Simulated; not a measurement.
**From the elastic tensor of MgH2O2 at 15 GPa (stress–strain coefficients) to moduli and sound speeds**

Computed with DFT LDA, scalar-relativistic, plane waves, PAW. Cutoff 420 eV, 9×9×6 k-points (Γ-centred), fixed occupations. No spin polarisation.

It takes space group P-3m1 (No. 164, trigonal). Conventional cell: a = 2.979 Å, b = 2.979 Å, c = 4.172 Å, α = 90.00°, β = 90.00°, γ = 120.00°. Around Mg (site symmetry -3m) lie 6 O at 2.00 Å. H (site symmetry 3m) has 1 O at 0.98 Å as nearest neighbours. O (site symmetry 3m) is surrounded by 1 H at 0.98 Å.

The crystal is built of layers and no dispersion correction was added, so the binding between them is poorly described, and with it their spacing and whatever depends on it. Other phases may be more stable at this pressure.

Relaxed-ion constants (GPa, on the Cartesian axes of the calculation):
C11 = 270.9, C12 = 98.4, C13 = 84.0, C14 = -16.9, C22 = 270.9, C23 = 84.0, C24 = 16.9, C33 = 250.8, C44 = 77.8, C55 = 77.8, C56 = -17.1, C66 = 86.3 GPa; the others vanish.

Density 3.021 g/cm³; 5 atoms in 32.06 Å³.

The values that follow are for a polycrystal of randomly turned grains, by Hill's mean where one number stands.

With S = C⁻¹: B_V = (C11+C22+C33+2(C12+C13+C23))/9, G_V = (C11+C22+C33−C12−C13−C23+3(C44+C55+C66))/15, 1/B_R = S11+S22+S33+2(S12+S13+S23), 15/G_R = 4(S11+S22+S33−S12−S13−S23)+3(S44+S55+S66); Hill is their mean. Then v_l = √((B+4G/3)/ρ), v_t = √(G/ρ), v_m = [(2/v_t³+1/v_l³)/3]^(−1/3) and Θ = (ħ/k_B)·v_m·(6π²n/V)^(1/3) for n atoms in the volume V; E = 9BG/(3B+G), ν = (3B−2G)/(2(3B+G)) and A^U = 5G_V/G_R + B_V/B_R − 6.

| Quantity | Value |
| --- | --- |
| Bulk modulus, Voigt / Reuss / Hill | 147.3 / 146.8 / 147.0 GPa |
| Shear modulus, Voigt / Reuss / Hill | 83.4 / 80.2 / 81.8 GPa |
| Young's modulus | 207 GPa |
| Poisson ratio | 0.265 |
| Pugh ratio B/G | 1.80 |
| Universal anisotropy index | 0.21 |
| Longitudinal and transverse sound speeds | 9208 and 5204 m/s |
| Debye temperature from the mean sound speed | 928 K |

Cost: 1 run of about 2.1 core-minutes, on Arm Neoverse N1 (shared hosts).

At this pressure brucite responds almost like a three-dimensionally bonded solid: C33 (250.8 GPa) falls only slightly below C11 (270.9 GPa), and C44 lies close to C66. At ambient pressure the mineral is far softer along the layer normal than within the layers, where strong, largely ionic Mg–O bonds carry the load. The near-equality here probably reflects a closed interlayer gap, in which repulsion between facing hydroxyl groups resists further compression, but LDA overbinding across the gap could contribute to the same stiffening, and a single pressure cannot separate the two. The remaining anisotropy is mainly in shear, as the Voigt and Reuss bounds nearly coincide for the bulk modulus but not for the shear modulus. The constants satisfy the elastic stability conditions for homogeneous strain, which does not exclude phonon instabilities at finite wavevector. The Debye temperature characterises the acoustic modes and should not be used alone for the heat capacity, since the stiff O–H stretching vibrations lie far above them.
